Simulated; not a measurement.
## Bands of YbSe

```
Yb Se
1.0
     0.00000    2.93350    2.93350
     2.93350    0.00000    2.93350
     2.93350    2.93350    0.00000
Yb Se
1 1
Direct
  0.00000 0.00000 0.00000
  0.50000 0.50000 0.50000
```

Atoms are numbered in the order listed.

Conventional cell: a = 5.867 Å, b = 5.867 Å, c = 5.867 Å, α = 90.00°, β = 90.00°, γ = 90.00°. Yb (atom 1) has 6 Se at 2.93 Å as nearest neighbours. Se (atom 2) has 6 Yb at 2.93 Å as nearest neighbours.

The cell is COD entry 1010894, as deposited and not checked against the literature; nothing was relaxed. It is an old determination, and later ones may differ.

Where the f shell is localised, expect the real compound to differ from this run without U.

No spin–orbit coupling, which matters for the heavy atoms here.

Method: DFT, PBE, all-electron LAPW, scalar-relativistic.

Settings: a Γ-centred 11×11×11 k mesh, Fermi–Dirac smearing of 0.08 eV, basis error target 0.25 meV/atom, no spin polarisation.

Points in fractions of the reciprocal vectors of this cell: Γ (0, 0, 0), X (0.5, 0, 0.5), U (0.625, 0.25, 0.625), K (0.375, 0.375, 0.75), L (0.5, 0.5, 0.5), W (0.5, 0.25, 0.75). The path joins them by straight lines in the order Γ–X–U–K–Γ–L–W–X; legs that retrace an earlier one aren't tabulated. Energies are in eV from the Fermi level.

(1) Is there a gap?

(2) List the levels between -14 and 2 eV at the symmetry points.

## Answers

(1) none: bands cross the Fermi level, a metal.

(2) 
Γ: -2.58 (×3), -0.51, -0.42 (×3), -0.16 (×3), 0.59, 1.47 (×3)
X: -13.74, -4.75, -3.31 (×2), -0.61, -0.48 (×2), -0.46 (×2), -0.43, -0.31 (×2)
U: -13.61, -4.63, -4.53, -3.59, -0.52, -0.48, -0.48, -0.46 (×2), -0.43, -0.38, 0.95
K: -13.61, -4.63, -4.53, -3.59, -0.52, -0.48, -0.48, -0.46 (×2), -0.43, -0.38, 0.95
L: -13.46, -6.07, -3.80 (×2), -0.54, -0.50 (×2), -0.45 (×2), -0.42, -0.41
W: -13.59, -4.36, -4.29 (×2), -0.50 (×2), -0.47 (×2), -0.45, -0.43, -0.40

Run time: the run behind this (2 atoms in its input) needed 24 s on one thread (processor not recorded). The program was a development build.
